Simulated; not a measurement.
## Calculated 45Sc NMR of the central transition for Sr6YScB6O18

Cell: a COD entry whose atoms were relaxed with PBE, the cell held.

Space group R-3:H (No. 148); a = 12.2840, c = 9.2680 Å, γ = 120.00°.

| site | Wyckoff | site symmetry | x | y | z |
| --- | --- | --- | --- | --- | --- |
| Sr | 18f | 1 | 0.8023 | 0.7096 | 0.3570 |
| Y | 3a | -3. | 0.0000 | 0.0000 | 0.0000 |
| Sc | 3b | -3. | 0.0000 | 0.0000 | 0.5000 |
| B | 18f | 1 | 0.1971 | 0.0564 | 0.7615 |
| O15 | 18f | 1 | 0.5958 | 0.6669 | 0.4758 |
| O21 | 18f | 1 | 0.1644 | 0.0499 | 0.6165 |
| O27 | 18f | 1 | 0.4984 | 0.7921 | 0.5208 |

One atom of each set is listed; the run and its k-mesh use a cell of 32 atoms with edges of 7.74, 7.74, 7.74 Å.

Level of theory: DFT, PBE, plane waves and PAW, scalar-relativistic, 420 eV cutoff, Γ-centred 3×3×3 k-points, Fermi–Dirac smearing 0.02 eV.

45Sc has I = 7/2 and Q = -220.0 mb (Pyykkö 2018); at 9.4 T its Larmor frequency is ν₀ = 97.4 MHz. Only the quadrupole interaction is simulated: positions count from each site's isotropic chemical shift, and J coupling is left out, as are shift anisotropy and dipolar coupling, which fast spinning averages.

Simulated pattern of one Sc site (fast magic-angle spinning, Gaussian broadening 0.2 kHz):

(offset (kHz), height): (-6.582, 0), (-6.322, 4), (-6.063, 6), (-5.803, 6), (-5.543, 6), (-5.283, 6), (-5.024, 7), (-4.764, 7), (-4.504, 7), (-4.245, 10), (-3.985, 77), (-3.725, 74), (-3.466, 53), (-3.206, 47), (-2.946, 44), (-2.686, 43), (-2.427, 43), (-2.167, 44), (-1.907, 47), (-1.648, 53), (-1.388, 64), (-1.128, 100), (-0.869, 84), (-0.609, 1)

**Question.** Which |C_Q| and η does the pattern imply?

**Answer.** The pattern spans 5.45 kHz before broadening and its centre of gravity is at -2.54 kHz, which fixes P_Q; the places of the horns and steps fix η. That gives P_Q = 9.86 MHz, |C_Q| = 9.86 MHz and η = 0.00. The sign of C_Q can't be read from the pattern.

An axis of threefold or higher order runs through Sc, so V_zz lies along it and η is zero.

The relaxation (7 steps) took 2.2 min of wall time (2.2 min of CPU time) and 0.88 GiB at its peak, on 1 thread of Arm Neoverse V2 (aarch64; 8 cores open to the job, memory cap 3.0 GiB, no GPU), a shared host with a load of 0.4 a core.
